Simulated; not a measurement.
The system is ThSi2.

```xyz
3
Lattice="3.9850 0.0000 0.0000 -1.9925 3.4511 0.0000 0.0000 0.0000 4.2200" Properties=species:S:1:pos:R:3 pbc="T T T"
Th    0.0000    0.0000    0.0000
Si    1.9925    1.1504    2.1100
Si    0.0000    2.3007    2.1100
```

```yaml
Program: an electronic-structure code
Task: relaxation of cell and atoms
Functional: PBE
Potentials_or_basis: all-electron LAPW, scalar-relativistic
Basis_error_allowed: 0.002 eV/atom
k_mesh: 8 × 8 × 6
Occupations: fermi-dirac, width 0.05 eV
Spin: no spin polarisation
```

At the start: volume 19.35 Å³/atom.

Question: Where does the relaxation end?

Answer: Over 5 steps the energy falls by 36.0 meV/atom and the volume is 20.46 Å³/atom (+5.8 %); space group P6/mmm (No. 191, to 0.05 Å).

Step by step:
| step | energy change (eV) | largest force (eV/Å) | volume (Å³) |
| --- | --- | --- | --- |
| 1 | 0.0000 | 0.0000 | 58.04 |
| 2 | -0.0761 | 0.0000 | 61.93 |
| 3 | -0.1079 | 0.0000 | 61.31 |
| 4 | -0.1079 | 0.0000 | 61.38 |
| 5 | -0.1080 | 0.0000 | 61.38 |

Final structure:
```xyz
3
Lattice="4.1293 0.0000 0.0000 -2.0647 3.5761 0.0000 0.0000 0.0000 4.1565" Properties=species:S:1:pos:R:3 pbc="T T T"
Th    0.0000    0.0000    0.0000
Si    2.0647    1.1920    2.0782
Si    0.0000    2.3841    2.0782
```

The PBE cell relaxation behind this (3 atoms in its input) took 18 s on 4 threads of AMD EPYC 7R43 (Zen 3), with a peak memory of 0.41 GiB. The command was `dft run input.yaml --threads 4 --pin off --max-ram 12288MiB --backend cpu --events-out ev --progress --plain --runs-dir out`. The host was shared, so the time is rough. The program was a development build.
